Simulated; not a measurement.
**Sensitivity of the gradients in Ga2Se3 to the input**

Cell: a COD entry, atoms as given.

Space group Cc (No. 9); a = 6.6600, b = 11.6500, c = 6.6600 Å, β = 108.12°.

```csv
site,Wyckoff,site symmetry,x,y,z
Ga1,4a,1,0.5301,0.2568,0.0033
Ga3,4a,1,0.5000,0.9202,0.0000
Se5,4a,1,0.6411,0.7428,0.8927
Se7,4a,1,0.6678,0.0818,0.8884
Se9,4a,1,0.1312,0.9207,0.8632
```

One atom of each set is listed; the run and its k-mesh use a cell of 10 atoms with edges of 6.71, 6.71, 6.66 Å.

Reference run. Method: Kohn–Sham DFT, PBE, plane waves and PAW, scalar-relativistic, 420 eV cutoff, Γ-centred 8×8×7 k-points, Fermi–Dirac smearing 0.02 eV.

(1) The input is changed as follows: `basis.ecutwfc`: not typed → 18.4 Ry; `hamiltonian.xc`: pbe → lda; `scf.convergence.dr2_threshold`: not typed → 1e-09. What happens to V_zz (10²¹ V/m²) and η?

Results:

(1) 

```
site  V_zz reference  η reference  V_zz changed  η changed
 Ga1           -5.53         0.19         -5.44       0.19
 Ga3           -5.08         0.19         -4.95       0.20
 Se5          -18.99         0.06        -18.98       0.06
 Se7          -16.88         0.07        -16.90       0.06
 Se9           -32.8         0.44         -33.0       0.42
```

The largest change of V_zz is on Se9, from -32.8 to -33.0. In per cent, |V_zz| changes by -3 to -2 on Ga, 0 to +1 on Se (all sites that start above 0.5). SCF iterations: 8 and 10. New warnings: cutoff below recommended. In the changed run the cutoff of 250 eV lies below the one recommended for these PAW files, yet the gradients stay close to the reference.

On the reference run: The largest force is 0.5 eV/Å, so the atoms aren't at the calculated equilibrium and relaxing them would move these values.

Cost: of two timed runs behind this (inputs of 10 atoms), the shorter took 32 s of wall time and the longer 63 s, on 4 threads of AMD EPYC 9R14 (Zen 4). Launch command: `dft run input.yaml --threads 4 --pin off --max-ram 8192MiB --backend cpu --events-out ev --progress --plain --runs-dir out`. The hosts were shared, and the program was a development build.
